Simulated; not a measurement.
# TiSi (Amm2): settings compared

The runs below take TiSi through single point, relaxation of cell and atoms, with PBE, PBE+D3(BJ), PBE+D4.

All numbers are computed with an electronic-structure code; they aren't measurements. Logs are shortened: lines on timing, memory, paths and dates and some standing lists are left out, and cuts for length are marked.

## 1. The crystal as given

The structure is orthorhombic, space group Amm2 (No. 38). The conventional cell has a = 3.799 Å, b = 3.613 Å, c = 4.279 Å, α = 90.00°, β = 90.00°, γ = 90.00°. Ti (site symmetry mm2) has 8 Si at 2.62 to 2.90 Å and 4 Ti at 2.80 Å as nearest neighbours. Around Si (site symmetry mm2) lie 8 Ti at 2.62 to 2.90 Å and 4 Si at 2.80 Å.

The cell comes from a database or a generator and needn't be the stable form of this composition.

## 2. Single point, PBE

Input file input.yaml:

```yaml
crystal:
  lattice:
    - [3.798949, 0.0, 0.0]
    - [0.0, 1.806697, 2.139481]
    - [0.0, -1.806697, 2.139481]
  atoms:
    - { symbol: Ti, position: [0.0, 0.044836, 0.044836] }
    - { symbol: Si, position: [0.5, 0.556664, 0.556664] }
hamiltonian:
  xc: pbe
  pseudopotentials: { kind: paw }
kpoints:
  mp_grid: { grid: [7, 10, 10] }
scf:
  occupations: { method: gaussian, width: 0.026 }
output:
  forces: true
  stress: true
  eigenvalues: true
  write_density: true
  write_potential: true
  elf: true
  volumetric_format: npy
```

Potentials or basis: built-in PAW.

Command:

```bash
$ dft run input.yaml --threads 2 --pin off --max-ram 5632MiB --backend cpu --events-out ev --progress --plain --runs-dir out
```

The log of the run:

```text
Warning: RAYON_NUM_THREADS=2 ignored (pool sized by the plan → 2); use --threads N
Engine: dft, aarch64-unknown-linux-gnu
Pseudopotentials: kind: paw
Pseudopotential: Ti, paw, valence charge 12, recommended cutoff 420 eV (normal), Ti.paw
Pseudopotential: Si, paw, valence charge 4, recommended cutoff 420 eV (normal), Si.paw
Functional definition: PBE
  parameter kappa = 0.804
  parameter beta = 0.06672455060314922
  exchange = pbe_x(kappa = kappa, mu = beta*pi^2/3)
  correlation = pbe_c(beta = beta)
Crystal: 2 atoms, lattice volume = 29.369 Å³
Basis set: ecut = 420 eV, 573 PW (Γ), exchange–correlation on 54×40×40 points (8 copies of the dense FFT grid, shifted against one another)
Bands: 12, of which v1, the nominal top of the filled ones, is band 8 counted from 1 (7 counted from 0)
Symmetry: 4 space group operations
Space group: Amm2 (ITA 38), of the structure as read, at distance tolerance 3.1e-5 Å
k-points: 124 of 700 (time reversal used)
Non-local potential: Ti, projectors of the file, l = 0: 3, l = 1: 2, l = 2: 3, l = 3: 1
Non-local potential: Si, projectors of the file, l = 0: 2, l = 1: 2, l = 2: 2
PAW form: soft (Blöchl's): semilocal exchange-correlation on the pseudo side does not see the compensation charge
PAW one-centre angular grid: Ti, 590 points (default); XC on 64 Gauss nodes
PAW one-centre angular grid: Si, 110 points (default); XC on 64 Gauss nodes
Initial density: superposition of atomic densities (neutral atoms: chi_scale 0, normalization atom), corrected by the library's trained network
Initial wavefunctions: pseudopotential atomic-orbital guess
Functional: x = pbe(κ = 0.804, μ = 0.2195149727645171), c = pbe(β = 0.06672455060314922)
SCF iter   1: F=—  HF=-3136.542990 eV  |F-HF|=—  |Δ(HF+E_count)|=         —  Δρ=4.49e-3  dr2=4.65e-3  ethr=1.77e-3  ⟨swp⟩=5.0  Hψ=8164  notcnv=0
preconditioner: auto → none  [metal: Δε(μ)=0.009 eV  Ē_g=6.187 eV  σ=0.026 eV  W_gap=0.19  n_scr=6 (ndim 8)  ℏωp=19.4 eV  f_vac=0.000  D(μ)=1.77/eV (n_scr^D=16)  sad-step TF]
SCF iter   2: F=—  HF=-3136.542094 eV  |F-HF|=—  |Δ(HF+E_count)|=   8.96e-4  Δρ=2.50e-3  dr2=1.78e-3  ethr=2.91e-5  ⟨swp⟩=2.0  Hψ=2911  notcnv=0  defer=6
SCF iter   3: F=—  HF=-3136.541857 eV  |F-HF|=—  |Δ(HF+E_count)|=   2.37e-4  Δρ=2.51e-4  dr2=3.31e-5  ethr=1.11e-5  ⟨swp⟩=2.3  Hψ=2342  notcnv=0  defer=6
SCF iter   4: F=—  HF=-3136.541810 eV  |F-HF|=—  |Δ(HF+E_count)|=   4.68e-5  Δρ=6.23e-5  dr2=9.35e-7  ethr=2.07e-7  ⟨swp⟩=2.0  Hψ=1958  notcnv=0  defer=6
iter 5 did not close the SCF: its close was put off for the readings that it lacked (scf_convergence_deferred on its scf_iter line)
SCF iter   5: F=-3136.541810 eV  HF=-3136.541810 eV  |F-HF|=3.54e-8  |Δ(HF+E_count)|=   5.47e-8  Δρ=1.56e-5  dr2=6.30e-8  ethr=5.84e-9  ⟨swp⟩=2.1  Hψ=2046  notcnv=0  defer=6
SCF iter   6: F=-3136.541810 eV  HF=-3136.541810 eV  |F-HF|=1.50e-10  |Δ(HF+E_count)|=   1.38e-9  Δρ=2.47e-6  dr2=1.19e-9  ethr=3.93e-10  ⟨swp⟩=5.3  Hψ=7289  notcnv=0
SCF 1 converged in 6 iterations: F = -3136.541810 eV  dr2 = 1.19e-9
SCF converged after 6 iterations
Free energy (F): -3136.541810 eV
Harris-Foulkes:  -3136.541810 eV  (|F-HF|=1.50e-10)
Internal energy: -3136.541223 eV  (E = F + TS)
E sigma→0 (E₀):  -3136.541516 eV
Entropy (-TS):   -0.000588 eV (-0.294 meV/atom)
Fermi energy:    13.236885 eV
--- Per-component energies (eV) ---
  E_band       = -129.637677
  E_kinetic    = 316.498692
  E_local      = -959.744872  (includes V_loc(G=0)·N_el)
  E_nonlocal   = 33.809349
  E_hartree    = 412.614429
  E_xc         = -154.661768
  E_vxc        = -171.432389  (∫ρ·V_xc dr)
  E_paw        = -1560.700485  (= ΣΔE_a)
  E_vpaw       = -173.997722  (= ΣTr[D̂ρ^β])
  E_aug_tail   = 0.000140  (compensation charges beyond the density's cutoff)
  E_ewald      = -1224.356707
  E_smearing   = -0.000588  (= −TS)
  E_closure    = -0.000000  (closes the sum)
  Σ components = -3136.541810   (vs F -3136.541810, Δ=0.00e0)
--- Forces (eV/Å), atoms counted from 1 ---
  atom   1  Ti    -0.00000000     0.00000000     0.04568275
  atom   2  Si     0.00000000    -0.00000000    -0.04568241
  max |Σ_I F_I| component: 3.45e-7 eV/Å
--- Stress (GPa, compression-positive) ---
        0.486677      -0.000000      -0.000000
       -0.000000       0.128029       0.000000
       -0.000000       0.000000      -0.990115
  P = ⅓ Tr σ = -0.1251 GPa (-1.251 kbar)
--- Band table (eV; the first three rows and the last of 124) ---
  k-point 0: bands = ["-43.3911", "-19.8079", "-19.4050", "-19.2933", "1.6186", "10.9251", "11.6753", "12.2130", "14.9153", "15.6454", "16.1143", "18.4179"]
  k-point 1: bands = ["-43.3847", "-19.8014", "-19.4343", "-19.3136", "1.8189", "11.0773", "11.5322", "12.1940", "15.1062", "15.6834", "15.8952", "17.3483"]
  k-point 2: bands = ["-43.3680", "-19.7842", "-19.5489", "-19.3270", "2.4092", "11.1990", "11.3186", "11.9020", "15.4117", "15.5112", "15.8829", "15.9983"]
  k-point 123: bands = ["-43.2613", "-19.8341", "-19.7560", "-19.7063", "8.4644", "9.1400", "10.0801", "10.5030", "14.9273", "15.4172", "16.6244", "17.3829"]
```

rho_z.tsv:

```text
# z_ang	rho[e/angstrom^3]
# format = dft-planar-average/11
# lattice	3.798949000	0.000000000	0.000000000
# lattice	0.000000000	1.806697000	2.139481000
# lattice	0.000000000	-1.806697000	2.139481000
# sites	2
# site	22	0.000000000	0.000000000	0.191851540
# site	14	1.899474500	0.000000000	2.381944103
0.000000	1.093880e0
0.140014	1.138587e0
0.280027	1.066785e0
0.420041	8.968671e-1
0.560055	6.801832e-1
0.700068	4.861879e-1
[... 12 lines left out ...]
2.520246	7.347365e-1
2.660260	9.445157e-1
```

Run time: 3.1 s. Hardware: 2 threads of Arm Neoverse V2, shared host; peak memory 0.35 GiB.

Results:

```
Free energy            : -3136.5418 eV
Pressure               : -0.1 GPa
Largest force          : 0.046 eV/Å
Band gap on the k mesh : none (metal or under the smearing width)
```

Forces in eV/Å, atoms in the order of the input:
```
Ti   0.000  0.000  0.046
Si   0.000  0.000 -0.046
```

## 3. Single point, PBE

Edit input.yaml of step 2 so:

```diff
@@ -14,3 +14,3 @@
 scf:
-  occupations: { method: gaussian, width: 0.026 }
+  occupations: { method: gaussian, width: 0.027 }
 output:
```

Potentials or basis: built-in PAW.

Command:

```bash
$ dft run input.yaml --threads 2 --pin off --max-ram 5632MiB --backend cpu --events-out ev --progress --plain --runs-dir out
```

The log of the run:

```text
Warning: RAYON_NUM_THREADS=2 ignored (pool sized by the plan → 2); use --threads N
[... 9 set-up lines as earlier in the session ...]
Crystal: 2 atoms, lattice volume = 29.369 Å³
Basis set: ecut = 420 eV, 573 PW (Γ), exchange–correlation on 54×40×40 points (8 copies of the dense FFT grid, shifted against one another)
Bands: 12, of which v1, the nominal top of the filled ones, is band 8 counted from 1 (7 counted from 0)
[... 2 set-up lines as earlier in the session ...]
k-points: 124 of 700 (time reversal used)
[... 8 set-up lines as earlier in the session ...]
SCF iter   1: F=—  HF=-3136.543015 eV  |F-HF|=—  |Δ(HF+E_count)|=         —  Δρ=4.49e-3  dr2=4.65e-3  ethr=1.77e-3  ⟨swp⟩=5.0  Hψ=8167  notcnv=0
preconditioner: auto → none  [metal: Δε(μ)=0.009 eV  Ē_g=6.187 eV  σ=0.027 eV  W_gap=0.18  n_scr=6 (ndim 8)  ℏωp=19.4 eV  f_vac=0.000  D(μ)=1.73/eV (n_scr^D=16)  sad-step TF]
SCF iter   2: F=—  HF=-3136.542117 eV  |F-HF|=—  |Δ(HF+E_count)|=   8.98e-4  Δρ=2.51e-3  dr2=1.78e-3  ethr=2.91e-5  ⟨swp⟩=2.0  Hψ=2895  notcnv=0  defer=6
SCF iter   3: F=—  HF=-3136.541880 eV  |F-HF|=—  |Δ(HF+E_count)|=   2.37e-4  Δρ=2.50e-4  dr2=3.29e-5  ethr=1.11e-5  ⟨swp⟩=2.3  Hψ=2337  notcnv=0  defer=6
SCF iter   4: F=—  HF=-3136.541833 eV  |F-HF|=—  |Δ(HF+E_count)|=   4.70e-5  Δρ=6.22e-5  dr2=9.35e-7  ethr=2.06e-7  ⟨swp⟩=2.0  Hψ=1958  notcnv=0  defer=6
iter 5 did not close the SCF: its close was put off for the readings that it lacked (scf_convergence_deferred on its scf_iter line)
SCF iter   5: F=-3136.541833 eV  HF=-3136.541833 eV  |F-HF|=3.55e-8  |Δ(HF+E_count)|=   5.51e-8  Δρ=1.56e-5  dr2=6.31e-8  ethr=5.84e-9  ⟨swp⟩=2.1  Hψ=2046  notcnv=0  defer=6
SCF iter   6: F=-3136.541833 eV  HF=-3136.541833 eV  |F-HF|=1.45e-10  |Δ(HF+E_count)|=   1.45e-9  Δρ=2.46e-6  dr2=1.19e-9  ethr=3.94e-10  ⟨swp⟩=5.3  Hψ=7280  notcnv=0
SCF 1 converged in 6 iterations: F = -3136.541833 eV  dr2 = 1.19e-9
SCF converged after 6 iterations
Free energy (F): -3136.541833 eV
Harris-Foulkes:  -3136.541833 eV  (|F-HF|=1.45e-10)
Internal energy: -3136.541213 eV  (E = F + TS)
E sigma→0 (E₀):  -3136.541523 eV
Entropy (-TS):   -0.000620 eV (-0.310 meV/atom)
Fermi energy:    13.236826 eV
--- Per-component energies (eV) ---
  E_band       = -129.638094
  E_kinetic    = 316.498605
  E_local      = -959.744288  (includes V_loc(G=0)·N_el)
  E_nonlocal   = 33.809254
  E_hartree    = 412.613981
  E_xc         = -154.661777
  E_vxc        = -171.432400  (∫ρ·V_xc dr)
  E_paw        = -1560.700419  (= ΣΔE_a)
  E_vpaw       = -173.997638  (= ΣTr[D̂ρ^β])
  E_aug_tail   = 0.000140  (compensation charges beyond the density's cutoff)
  E_ewald      = -1224.356707
  E_smearing   = -0.000620  (= −TS)
  E_closure    = 0.000000  (closes the sum)
  Σ components = -3136.541833   (vs F -3136.541833, Δ=0.00e0)
--- Forces (eV/Å), atoms counted from 1 ---
  atom   1  Ti    -0.00000000     0.00000000     0.04566965
  atom   2  Si     0.00000000    -0.00000000    -0.04566933
  max |Σ_I F_I| component: 3.22e-7 eV/Å
--- Stress (GPa, compression-positive) ---
        0.488507      -0.000000      -0.000000
       -0.000000       0.130553       0.000000
       -0.000000       0.000000      -0.994089
  P = ⅓ Tr σ = -0.1250 GPa (-1.250 kbar)
--- Band table (eV; the first three rows and the last of 124) ---
  k-point 0: bands = ["-43.3911", "-19.8080", "-19.4051", "-19.2934", "1.6187", "10.9251", "11.6753", "12.2130", "14.9153", "15.6453", "16.1142", "18.4180"]
  k-point 1: bands = ["-43.3848", "-19.8015", "-19.4343", "-19.3137", "1.8189", "11.0773", "11.5322", "12.1940", "15.1061", "15.6834", "15.8951", "17.3483"]
  k-point 2: bands = ["-43.3680", "-19.7843", "-19.5490", "-19.3271", "2.4092", "11.1990", "11.3186", "11.9020", "15.4117", "15.5112", "15.8829", "15.9983"]
  k-point 123: bands = ["-43.2613", "-19.8342", "-19.7560", "-19.7063", "8.4644", "9.1400", "10.0801", "10.5030", "14.9273", "15.4172", "16.6244", "17.3829"]
```

rho_z.tsv:

```text
# z_ang	rho[e/angstrom^3]
# format = dft-planar-average/11
# lattice	3.798949000	0.000000000	0.000000000
# lattice	0.000000000	1.806697000	2.139481000
# lattice	0.000000000	-1.806697000	2.139481000
# sites	2
# site	22	0.000000000	0.000000000	0.191851540
# site	14	1.899474500	0.000000000	2.381944103
0.000000	1.093880e0
0.140014	1.138587e0
0.280027	1.066785e0
0.420041	8.968668e-1
0.560055	6.801828e-1
0.700068	4.861877e-1
[... 12 lines left out ...]
2.520246	7.347361e-1
2.660260	9.445155e-1
```

It took 3 s on 2 threads of Arm Neoverse V2, shared host; peak memory 0.35 GiB.

What came out:

```
Free energy            : -3136.5418 eV
Pressure               : -0.1 GPa
Largest force          : 0.046 eV/Å
Band gap on the k mesh : none (metal or under the smearing width)
```

Forces in eV/Å, atoms in the order of the input:
```
Ti   0.000  0.000  0.046
Si   0.000  0.000 -0.046
```

Stress tensor (GPa, compression positive):
```
 0.49  0.00  0.00
 0.00  0.13  0.00
 0.00  0.00 -0.99
```

## 4. Single point, PBE

Edit input.yaml of step 3 so:

```diff
@@ -14,3 +14,3 @@
 scf:
-  occupations: { method: gaussian, width: 0.027 }
+  occupations: { method: gaussian, width: 0.028 }
 output:
```

Potentials or basis: built-in PAW.

Command:

```bash
$ dft run input.yaml --threads 2 --pin off --max-ram 5632MiB --backend cpu --events-out ev --progress --plain --runs-dir out
```

The log of the run:

```text
Warning: RAYON_NUM_THREADS=2 ignored (pool sized by the plan → 2); use --threads N
[... 9 set-up lines as earlier in the session ...]
Crystal: 2 atoms, lattice volume = 29.369 Å³
Basis set: ecut = 420 eV, 573 PW (Γ), exchange–correlation on 54×40×40 points (8 copies of the dense FFT grid, shifted against one another)
Bands: 12, of which v1, the nominal top of the filled ones, is band 8 counted from 1 (7 counted from 0)
[... 2 set-up lines as earlier in the session ...]
k-points: 124 of 700 (time reversal used)
[... 8 set-up lines as earlier in the session ...]
SCF iter   1: F=—  HF=-3136.543039 eV  |F-HF|=—  |Δ(HF+E_count)|=         —  Δρ=4.49e-3  dr2=4.66e-3  ethr=1.77e-3  ⟨swp⟩=5.0  Hψ=8165  notcnv=0
preconditioner: auto → none  [metal: Δε(μ)=0.009 eV  Ē_g=6.187 eV  σ=0.028 eV  W_gap=0.18  n_scr=6 (ndim 8)  ℏωp=19.4 eV  f_vac=0.000  D(μ)=1.69/eV (n_scr^D=16)  sad-step TF]
SCF iter   2: F=—  HF=-3136.542141 eV  |F-HF|=—  |Δ(HF+E_count)|=   8.98e-4  Δρ=2.51e-3  dr2=1.78e-3  ethr=2.91e-5  ⟨swp⟩=2.0  Hψ=2860  notcnv=0  defer=4
SCF iter   3: F=—  HF=-3136.541903 eV  |F-HF|=—  |Δ(HF+E_count)|=   2.38e-4  Δρ=2.50e-4  dr2=3.29e-5  ethr=1.11e-5  ⟨swp⟩=2.3  Hψ=2331  notcnv=0  defer=4
SCF iter   4: F=—  HF=-3136.541856 eV  |F-HF|=—  |Δ(HF+E_count)|=   4.73e-5  Δρ=6.21e-5  dr2=9.33e-7  ethr=2.05e-7  ⟨swp⟩=2.0  Hψ=1958  notcnv=0  defer=4
iter 5 did not close the SCF: its close was put off for the readings that it lacked (scf_convergence_deferred on its scf_iter line)
SCF iter   5: F=-3136.541856 eV  HF=-3136.541856 eV  |F-HF|=3.56e-8  |Δ(HF+E_count)|=   5.51e-8  Δρ=1.56e-5  dr2=6.31e-8  ethr=5.83e-9  ⟨swp⟩=2.1  Hψ=2046  notcnv=0  defer=4
SCF iter   6: F=-3136.541856 eV  HF=-3136.541856 eV  |F-HF|=1.48e-10  |Δ(HF+E_count)|=   1.37e-9  Δρ=2.46e-6  dr2=1.18e-9  ethr=3.94e-10  ⟨swp⟩=5.3  Hψ=7280  notcnv=0
SCF 1 converged in 6 iterations: F = -3136.541856 eV  dr2 = 1.18e-9
SCF converged after 6 iterations
Free energy (F): -3136.541856 eV
Harris-Foulkes:  -3136.541856 eV  (|F-HF|=1.48e-10)
Internal energy: -3136.541203 eV  (E = F + TS)
E sigma→0 (E₀):  -3136.541529 eV
Entropy (-TS):   -0.000653 eV (-0.327 meV/atom)
Fermi energy:    13.236772 eV
--- Per-component energies (eV) ---
  E_band       = -129.638500
  E_kinetic    = 316.498521
  E_local      = -959.743728  (includes V_loc(G=0)·N_el)
  E_nonlocal   = 33.809162
  E_hartree    = 412.613551
  E_xc         = -154.661786
  E_vxc        = -171.432410  (∫ρ·V_xc dr)
  E_paw        = -1560.700357  (= ΣΔE_a)
  E_vpaw       = -173.997558  (= ΣTr[D̂ρ^β])
  E_aug_tail   = 0.000140  (compensation charges beyond the density's cutoff)
  E_ewald      = -1224.356707
  E_smearing   = -0.000653  (= −TS)
  E_closure    = 0.000000  (closes the sum)
  Σ components = -3136.541856   (vs F -3136.541856, Δ=0.00e0)
--- Forces (eV/Å), atoms counted from 1 ---
  atom   1  Ti    -0.00000000     0.00000000     0.04565727
  atom   2  Si     0.00000000    -0.00000000    -0.04565695
  max |Σ_I F_I| component: 3.19e-7 eV/Å
--- Stress (GPa, compression-positive) ---
        0.490327      -0.000000      -0.000000
       -0.000000       0.132956       0.000000
       -0.000000       0.000000      -0.997985
  P = ⅓ Tr σ = -0.1249 GPa (-1.249 kbar)
--- Band table (eV; the first three rows and the last of 124) ---
  k-point 0: bands = ["-43.3912", "-19.8080", "-19.4051", "-19.2935", "1.6187", "10.9250", "11.6753", "12.2130", "14.9153", "15.6453", "16.1142", "18.4180"]
  k-point 1: bands = ["-43.3848", "-19.8015", "-19.4343", "-19.3137", "1.8189", "11.0773", "11.5322", "12.1939", "15.1061", "15.6833", "15.8951", "17.3484"]
  k-point 2: bands = ["-43.3681", "-19.7843", "-19.5490", "-19.3271", "2.4092", "11.1990", "11.3186", "11.9019", "15.4116", "15.5112", "15.8829", "15.9982"]
  k-point 123: bands = ["-43.2614", "-19.8343", "-19.7560", "-19.7064", "8.4644", "9.1400", "10.0801", "10.5030", "14.9273", "15.4171", "16.6244", "17.3828"]
```

v_z.tsv:

```text
# z_ang	v_es[eV]	v_tot[eV]
# format = dft-planar-average/11
# xc	pbe
# density_cutoff_ev	1680
# datasets	Ti=:simpson_from_first_knot:soft	Si=:simpson_from_first_knot:soft
# lattice	3.798949000	0.000000000	0.000000000
# lattice	0.000000000	1.806697000	2.139481000
# lattice	0.000000000	-1.806697000	2.139481000
# sites	2
# site	22	0.000000000	0.000000000	0.191851540
# site	14	1.899474500	0.000000000	2.381944103
0.000000	4.426001e0	-7.758108e0
0.140014	4.407545e0	-7.801197e0
0.280027	4.575261e0	-7.533115e0
0.420041	4.937070e0	-6.960623e0
0.560055	5.475171e0	-6.124857e0
0.700068	6.080851e0	-5.182047e0
[... 12 lines left out ...]
2.520246	4.994430e0	-6.805442e0
2.660260	4.625386e0	-7.418172e0
```

Run time: 3 s. Hardware: 2 threads of Arm Neoverse V2, shared host; peak memory 0.35 GiB.

What came out:

* Free energy: -3136.5419 eV
* Pressure: -0.1 GPa
* Largest force: 0.046 eV/Å
* Band gap on the k mesh: none (metal or under the smearing width)

Forces in eV/Å, atoms in the order of the input:
```
Ti   0.000  0.000  0.046
Si   0.000  0.000 -0.046
```

## 5. Relaxation of cell and atoms, PBE+D3(BJ)

Edit input.yaml of step 4 so:

```diff
@@ -11,2 +11,3 @@
   pseudopotentials: { kind: paw }
+  dispersion: d3bj
 kpoints:
@@ -14,3 +15,3 @@
 scf:
-  occupations: { method: gaussian, width: 0.028 }
+  occupations: { method: fermi_dirac, width: 0.05 }
 output:
@@ -19,5 +20,5 @@
   eigenvalues: true
-  write_density: true
-  write_potential: true
-  elf: true
-  volumetric_format: npy
+relax:
+  f_tol: 0.01
+  max_steps: 40
+  cell: { stress_tol: 0.05 }
```

Command:

```bash
$ dft run input.yaml --threads 2 --pin off --max-ram 5632MiB --backend cpu --events-out ev --progress --plain --runs-dir out
```

Run time: 19 s. Hardware: 2 threads of Arm Neoverse V2, shared host; peak memory 0.37 GiB.

Results (log left out):

```yaml
Free_energy: -3137.7034 eV
Relaxed_volume: 13.88 Å³/atom
Relaxed_cell: a = 3.793 Å, b = 2.718 Å, c = 2.718 Å, α = 82.35°, β = 90.00°, γ = 90.00°
Space_group_after_relaxing_to_0.05_Å: Cmmm (No. 65)
Energy_gained_by_relaxing: 19.1 meV/atom
Ionic_steps: 7
Pressure_after_relaxing: 0.0 GPa
Band_gap_on_the_k_mesh: none (metal or under the smearing width)
```

The path:
```
step  energy change (eV)  largest force (eV/Å)  volume (Å³)
   1              0.0000                0.0436        29.37
   2             -0.0347                0.0425        27.59
   3             -0.0375                0.0304        27.79
   4             -0.0383                0.0144        27.79
   5             -0.0384                0.0045        27.75
   6             -0.0384                0.0003        27.77
   7             -0.0382                0.0003        27.77
```

Final structure:
```
Ti Si
1.0
     3.79332    0.00000    0.00000
     0.00000    1.78923    2.04574
     0.00000   -1.78923    2.04574
Ti Si
1 1
Cartesian
  0.0000 0.0000 0.2076
  1.8967 0.0000 2.2535
```

Levels at points of the mesh, in eV from the Fermi level:
```
             k point  band 6  band 7  band 8  band 9  band 10  band 11
  (0.00, 0.00, 0.00)   -2.62   -1.93   -1.28    1.84     2.48     3.26
 (0.00, 0.00, -0.50)   -6.62   -3.14   -0.86    1.76     2.56     4.55
(0.00, -0.50, -0.50)   -3.77   -1.69   -1.35   -1.01    -0.45     3.03
```

Caveat: the plane-wave basis is chosen anew once the cell has moved, so the energies of steps on either side of that aren't comparable; pairwise dispersion overbinds metals, which lowers pressure and volume.

(Part 1 of 2 ends here.)
